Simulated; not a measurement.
ZrSi: one atom moved along a line

Method: DFT PBEsol, scalar-relativistic, plane waves, PAW. The runs took a 420 eV cutoff, a Γ-centred 14×14×12 mesh and Gaussian smearing (0.15 eV). No spin polarisation. Energies are free energies at this smearing, counted from the undisturbed cell; pressure is positive in compression.

Zero of the scan (relaxed at this level; it needn't be the usual structure):

```xyz
4
Lattice="1.8652 -4.9405 0.0000 1.8652 4.9405 0.0000 0.0000 0.0000 3.7417" Properties=species:S:1:pos:R:3 pbc="T T T"
Zr    1.8652    1.4352    2.8063
Zr    1.8652   -1.4352    0.9354
Si    1.8652    4.1641    2.8063
Si    1.8652   -4.1641    0.9354
```

Atom 1 (Zr) is moved by x along the Cartesian unit vector (1.000, 0.000, 0.000); the cell and all other atoms stay fixed. The cell is metallic on the mesh throughout.

```csv
x (Å),ΔE (meV/cell)
-0.1000,60.5
-0.0600,21.8
0.0000,0.0
0.0800,38.7
```

Task: Predict the pressure (GPa) at each point.

Result:
```
  x (Å) pressure (GPa)
-0.1000             0.4
-0.0600             0.1
 0.0000             0.0
 0.0800             0.2
```

Cost: 4 runs of about 5 core-minutes in all, on Arm Neoverse V1 (shared hosts).